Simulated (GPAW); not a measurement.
Runs of GPAW 26.7.0 on Ta2O5. The structure is tetragonal, space group I4/mmm (No. 139). The conventional cell has a = 5.303 Å, b = 5.303 Å, c = 9.587 Å, α = 90.00°, β = 90.00°, γ = 90.00°. Around Ta (site symmetry 4mm) lie 5 O at 1.90 to 1.94 Å. Around O (site symmetry 2/m) lie 2 Ta at 1.94 Å. O (site symmetry 4/mmm) is surrounded by 2 Ta at 1.90 Å. The cell comes from a database or a generator and needn't be the stable form of this composition.

```tsv
task	level	potentials or basis	U	k mesh	cutoff (eV)	smearing	kernel	eta	response ecut	scissors	response k mesh	gap on the mesh (eV)	pressure (GPa)	largest force (eV/Å)
optical spectrum	LDA+U	the program's PAW data sets (release 1.2.1) made for this functional, other valence, pw	Ta d U = 6 eV	5 × 5 × 5	600	fermi-dirac 0.001 eV	LR0.2	0.15 eV	40 eV	0 eV	5 × 5 × 5	(a)	-	-
band structure	r2SCAN	GPAW PAW data sets (gpaw-data 1.2.1), pw	-	5 × 5 × 5	800	fermi-dirac 0.05 eV	-	-	-	-	-	2.10	-4.1	0.06
band structure	PBEsol	PAW data sets generated in the run's folder for this functional, pw	-	5 × 5 × 5	800	fermi-dirac 0.05 eV	-	-	-	-	-	1.58	-3.8	0.13
single point	PBEsol	PAW data sets generated in the run's folder for this functional, pw	-	7 × 7 × 7	800	fermi-dirac 0.05 eV	-	-	-	-	-	1.58	-3.8	0.13
```

Alike in all rows: no spin polarisation; cell as given.

Q: Estimate the missing entries.

A: (a) 2.18.

Caveats: spin-orbit coupling is left out, which moves the levels of the heavy elements; an odd mesh through Γ misses points on the zone boundary, where band edges often lie (some runs); the long-wavelength limit can be off by several per cent where d states take part (some runs); response on these states lacks terms of the Hamiltonian (some runs); the PAW data sets were made with another functional, which shifts forces and pressure a little (some runs).

A k mesh can miss the band edges, and the runs leave out spin-orbit coupling on Ta.

Not every run made on this cell is shown here.

Cost: 4 timed runs behind this (inputs of 7 atoms) took 3.8 to 12 min of wall time each, on 1 to 4 threads or MPI ranks of various Arm Neoverse and Intel Xeon processors. For example: PBEsol single point, 6 min on one thread; PBEsol band structure, 8.9 min on one thread; r2SCAN band structure, 12 min on 4 MPI ranks. This isn't a like-for-like benchmark. The hosts were shared with other jobs.
